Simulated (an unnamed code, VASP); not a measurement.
# CdTe in VASP and in the unnamed code

```
CELL_PARAMETERS angstrom
4.52107 0.00000 0.00000
-2.26054 3.91536 0.00000
0.00000 0.00000 10.27129
ATOMIC_POSITIONS crystal
Cd 0.00000 0.49431 0.66667
Cd 0.50569 0.50569 0.00000
Cd 0.49431 0.00000 0.33333
Te 0.00000 0.49718 0.16667
Te 0.50282 0.50282 0.50000
Te 0.49718 0.00000 0.83333
```

Measurements of this composition are mostly on another form, of space group No. 216.

Alike in both runs: functional PBEsol; k mesh 8 × 8 × 4; occupations gaussian, width 0.05 eV; no spin polarisation.

The unnamed code relaxed the structure, and its values are those at the end. VASP's run is a single point on that final structure, the one shown.

```csv
,VASP,unnamed code
version,VASP 6.6.1,unnamed code
potentials or method,"VASP PAW PBE potentials, release 64 (Cd, Te)","scalar-relativistic, plane waves, PAW"
plane-wave cutoff (eV),520,420
valence electrons in the cell,54,108
```

|  | VASP | unnamed code | unnamed code less VASP |
| --- | --- | --- | --- |
| gap on the k mesh at the Fermi level (eV) | 0.10 | 0.10 | 0.000 |
| least direct gap on the mesh (eV) | 0.17 | 0.17 | +0.003 |
| pressure (GPa) | 0.2 | 0.0 | -0.18 |

The two sets of potentials don't hold the same shells in valence.

Caveats: the PAW data sets were made with another functional, which shifts forces and pressure a little (VASP); spin-orbit coupling is left out, which moves the levels of the heavy elements. PBEsol gaps usually lie below the measured ones, often by a third to a half. A k mesh can miss the band edges.

Run times:

|  | VASP | unnamed code |
| --- | --- | --- |
| wall time | not given | 45 s |
| run on | 1 core | 4 threads |
| processor | AMD EPYC 7R13 (Zen 3) | Arm Neoverse V2 |
| launch command | `mpirun -np 1 vasp_std > vasp.out` | `dft run input.yaml --threads 4 --pin off --max-ram 10240MiB --backend cpu --events-out ev --progress --plain --runs-dir out` |

Each run was timed once on a shared host, so it is rough. The unnamed code's time covers its whole relaxation, of 5 steps. The unnamed code was a development build. These times show the scale of the cost.
